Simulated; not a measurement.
Crystal: ZrCu.

```
Zr Cu
1.0
     3.25266    0.00000    0.00000
     0.00000    3.25266    0.00000
     0.00000    0.00000    3.25266
Zr Cu
1 1
Direct
  0.50000 0.50000 0.50000
  0.00000 0.00000 0.00000
```

The cell comes from a database or a generator and needn't be the stable form of this composition.

Base run:

```yaml
Program: an electronic-structure code
Functional: LDA
Potentials_or_basis: built-in PAW
Cutoff: 420 eV
Density_cutoff: 1680 eV
k_mesh: 8 × 8 × 8
Occupations: gaussian, width 0.05 eV
Spin: no spin polarisation
```

Its results: band gap on the k mesh none (metal or under the smearing width); pressure -7.0 GPa.

Question: The run is repeated on the same cell with these changes: functional from LDA to PBEsol; occupations from gaussian, width 0.05 eV to gaussian, width 0.1 eV. What comes out?

Answer: Band gap on the k mesh none (metal or under the smearing width); pressure -3.1 GPa.

Caveats: the PAW data sets come from PBE, with cores solved anew for the run's functional, which leaves a small shift of forces and pressure.

Not every run made on this cell is shown here.

Wall time of the runs with 2 atoms in the input: PBEsol single point, 1.3 s; LDA band structure, 2.5 s. They ran on one thread of Intel Xeon at 2.3 GHz. Each time covers all that its run computed. The hosts were shared, so the times are rough. The program was a development build.
